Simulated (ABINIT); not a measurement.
# TiO (P1) in ABINIT: single point with LDA-Teter

Aim: the single point of TiO with LDA-Teter.

Everything below comes from runs of ABINIT 10.8.3 (patched build). Logs are shortened: lines on timing, memory, paths and dates and some standing lists are left out, and cuts for length are marked. The log counts tension as positive stress, the text compression.

**1. The cell of the first run**

The typed cell holds 2 atoms: a = 3.110 Å, b = 3.110 Å, c = 3.322 Å, α = 90.00°, β = 90.00°, γ = 120.00°.

**2. Single point, LDA-Teter (cell stretched)**

The input, run.abi:

```
# Pseudopotentials
pp_dirpath "./"
pseudos "Ti.upf, O.upf"

# Structure
acell 3*1.0
rprim
     5.8765964572     0.0000000000     0.0000000000
    -2.9382982286     5.0892818139     0.0000000000
     0.0000000000     0.0000000000     6.2773554965
ntypat 2
znucl 22 8
natom 2
typat 1 2
xred
     0.6377449100     0.2888852500     0.0680023400
     0.0289217500     0.0444480800     0.4319976600
chkprim 0
chksymtnons 0
tolsym 1.0e-6

# Plane-wave basis
ecut 35.0

# k points
kptopt 1
ngkpt 8 8 6
nshiftk 1
shiftk 0.0 0.0 0.0

# Exchange and correlation
ixc 1

# Bands and occupations
nband 13
occopt 3
tsmear 0.00183747

# SCF cycle
nstep 100
tolvrs 1.0e-10

# Output
iomode 3
prtwf 0
prtden 0
prteig 0
prtebands 0
enunit 1
```

Potentials or basis: PseudoDojo NC SR LDA v0.4.1 standard.

Launch:

```console
abinit run.abi > log 2>&1
```

run.abo:

```text
.Version 10.8.3 of ABINIT
 Symmetries : space group P1 (#  1); Bravais aP (primitive triclinic)
================================================================================
 Values of the parameters that define the memory need of the present run
     intxc =       0    ionmov =       0      iscf =       7    lmnmax =       6
     lnmax =       6     mgfft =      36  mpssoang =       3    mqgrid =    3001
     natom =       2  nloc_mem =       1    nspden =       1   nspinor =       1
    nsppol =       1      nsym =       1    n1xccc =    2501    ntypat =       2
    occopt =       3   xclevel =       1
       mpw =        1876          nfft =       36864          nkpt =         196
================================================================================
================================================================================

--------------------------------------------------------------------------------
------------- Echo of variables that govern the present computation ------------
--------------------------------------------------------------------------------
 -outvars: echo values of preprocessed input variables --------
            acell      1.0000000000E+00  1.0000000000E+00  1.0000000000E+00 Bohr
              amu      4.78800000E+01  1.59994000E+01
          chkprim           0
      chksymtnons           0
             ecut      3.50000000E+01 Hartree
           enunit           1
                       outvar_i_n : Printing only first  50 k-points.
                       outvar_i_n : Printing only first  50 k-points.
         kptrlatt        8    0    0      0    8    0      0    0    6
          kptrlen      3.76641330E+01
            natom           2
            nband          13
            ngfft          32      32      36
             nkpt         196
            nstep         100
             nsym           1
           ntypat           2
                       prtocc : prtvol=0, do not print more k-points.
           occopt           3
           prtden           0
        prtebands           0
           prteig           0
            prtwf           0
            rprim      5.8765964572E+00  0.0000000000E+00  0.0000000000E+00
                      -2.9382982286E+00  5.0892818139E+00  0.0000000000E+00
                       0.0000000000E+00  0.0000000000E+00  6.2773554965E+00
          spgroup           1
           tolsym      1.00000000E-06
           tolvrs      1.00000000E-10
           tsmear      1.83747000E-03 Hartree
            typat      1  2
                       outvars : Printing only first  50 k-points.
           xangst      1.5340521680E+00  7.7800609780E-01  2.2589244913E-01
                       2.0828276816E-02  1.1970454454E-01  1.4350242865E+00
            xcart      2.8989384604E+00  1.4702184491E+00  4.2687486277E-01
                       3.9359738857E-02  2.2620880521E-01  2.7118028855E+00
             xred      6.3774491000E-01  2.8888525000E-01  6.8002340000E-02
                       2.8921750000E-02  4.4448080000E-02  4.3199766000E-01
            znucl       22.00000    8.00000

[... 99 lines left out ...]
...

 Integrated electronic density in atomic spheres:
 ------------------------------------------------
 Atom  Sphere_radius  Integrated_density
    1        2.00000          9.44883240
    2        2.00000          6.03630781
================================================================================

 ----iterations are completed or convergence reached----

 Mean square residual over all n,k,spin=   96.895E-08; max=  40.664E-05
 reduced coordinates (array xred) for    2 atoms
       0.637744910000      0.288885250000      0.068002340000
       0.028921750000      0.044448080000      0.431997660000
 rms dE/dt=  1.4649E-02; max dE/dt=  2.2138E-02; dE/dt below (all hartree)
    1      -0.012396922820     -0.022138320273     -0.000023386062
    2       0.012397951236      0.022137724676      0.000022533856

 cartesian coordinates (angstrom) at end:
    1      1.53405216799185     0.77800609780039     0.22589244913402
    2      0.02082827681627     0.11970454453981     1.43502428648143

 cartesian forces (hartree/bohr) at end:
    1      0.00210962878223     0.00556792530351     0.00000365758460
    2     -0.00210962878223    -0.00556792530351    -0.00000365758460
 frms,max,avg= 3.4376513E-03 5.5679253E-03  -8.750E-08  7.996E-09  6.788E-08 h/b

 cartesian forces (eV/Angstrom) at end:
    1      0.10848147366326     0.28631423085416     0.00018808056239
    2     -0.10848147366326    -0.28631423085416    -0.00018808056239
 frms,max,avg= 1.7677114E-01 2.8631423E-01  -4.499E-06  4.112E-07  3.490E-06 e/A
 length scales=  1.000000000000  1.000000000000  1.000000000000 bohr
              =  0.529177210544  0.529177210544  0.529177210544 angstroms
 Fermi (or HOMO) energy (eV) =   7.38255   Average Vxc (eV)= -11.34879
 Eigenvalues (   eV  ) for nkpt= 196  k points:
 kpt#   1, nband= 13, wtk=  0.00260, kpt=  0.0000  0.0000  0.0000 (reduced coord)
 -49.91940  -26.55319  -26.29754  -26.21587  -11.85072    2.22653    2.84592    3.12112
   5.99041    7.70266    7.99203    8.67624    9.20752
 prteigrs : prtvol=0 or 1, do not print more k-points.

--- !EnergyTerms
iteration_state     : {dtset: 1, }
comment             : Components of total free energy in Hartree
kinetic             :  3.42142360265968E+01
hartree             :  1.71953957335244E+01
xc                  : -1.26354041643588E+01
Ewald energy        : -5.29077012619530E+01
psp_core            :  2.02484248275946E+00
local_psp           : -6.14850387285524E+01
non_local_psp       : -2.30026871712652E+00
internal            : -7.58939386291101E+01
'-kT*entropy'       : -2.15735734304958E-04
total_energy        : -7.58941543648444E+01
total_energy_eV     : -2.06518514823388E+03
band_energy         : -9.37265521211951E+00
...

 Cartesian components of stress tensor (hartree/bohr^3)
  sigma(1 1)=  1.34330469E-03  sigma(3 2)=  1.16825908E-04
  sigma(2 2)=  9.84937135E-04  sigma(3 1)=  4.29759587E-05
  sigma(3 3)=  1.31090080E-03  sigma(2 1)=  6.40128977E-06

-Cartesian components of stress tensor (GPa)         [Pressure= -3.5689E+01 GPa]
- sigma(1 1)=  3.95213884E+01  sigma(3 2)=  3.43713689E+00
- sigma(2 2)=  2.89778510E+01  sigma(3 1)=  1.26439636E+00
- sigma(3 3)=  3.85680331E+01  sigma(2 1)=  1.88332447E-01

== END DATASET(S) ==============================================================
================================================================================

 -outvars: echo values of variables after computation  --------
            acell      1.0000000000E+00  1.0000000000E+00  1.0000000000E+00 Bohr
           etotal     -7.5894154365E+01
            fcart      2.1096287822E-03  5.5679253035E-03  3.6575846031E-06
                      -2.1096287822E-03 -5.5679253035E-03 -3.6575846031E-06
            rprim      5.8765964572E+00  0.0000000000E+00  0.0000000000E+00
                      -2.9382982286E+00  5.0892818139E+00  0.0000000000E+00
                       0.0000000000E+00  0.0000000000E+00  6.2773554965E+00
           strten      1.3433046884E-03  9.8493713525E-04  1.3109007990E-03
                       1.1682590838E-04  4.2975958682E-05  6.4012897711E-06
           xangst      1.5340521680E+00  7.7800609780E-01  2.2589244913E-01
                       2.0828276816E-02  1.1970454454E-01  1.4350242865E+00
             xred      6.3774491000E-01  2.8888525000E-01  6.8002340000E-02
                       2.8921750000E-02  4.4448080000E-02  4.3199766000E-01
 Calculation completed.
```

It took 3.3 min on 1 thread of Arm Neoverse V1, shared host; peak memory 0.13 GiB.

What came out:

- Free energy: -2065.1851 eV
- Largest force: 0.306 eV/Å
- Band gap on the k mesh: none (metal or under the smearing width)
- Valence electrons inside the program's atomic spheres: Ti 9.45; O 6.04

Forces in eV/Å, atoms in the order of the input:
```
Ti   0.108  0.286  0.000
O   -0.108 -0.286  0.000
```

Levels at points of the mesh, in eV from the Fermi level:
| k point | band 7 | band 8 | band 9 | band 10 | band 11 | band 12 |
| --- | --- | --- | --- | --- | --- | --- |
| (0.00, 0.00, 0.00) | -4.54 | -4.26 | -1.39 | 0.32 | 0.61 | 1.29 |
| (0.50, 0.00, 0.00) | -4.84 | -4.34 | -1.00 | 0.82 | 1.06 | 1.50 |
| (0.00, 0.50, 0.00) | -4.80 | -4.65 | -0.81 | 0.72 | 1.16 | 1.54 |
| (0.50, 0.50, 0.00) | -4.83 | -4.45 | -0.84 | 0.78 | 1.04 | 1.54 |
| (0.00, 0.00, 0.50) | -4.70 | -3.89 | 0.22 | 0.35 | 0.79 | 1.32 |
| (0.50, 0.00, 0.50) | -5.56 | -4.53 | -0.72 | 0.59 | 1.79 | 1.88 |
| (0.00, 0.50, 0.50) | -5.81 | -5.16 | -0.16 | 0.90 | 1.86 | 1.87 |
| (0.50, 0.50, 0.50) | -5.60 | -4.58 | -0.63 | 0.55 | 1.79 | 1.88 |

Caveat: the cutoff is too short for stress, so the log's stress isn't used; semilocal functionals often make such compounds metallic where correlation or magnetic order opens a gap, which also shifts bond lengths.
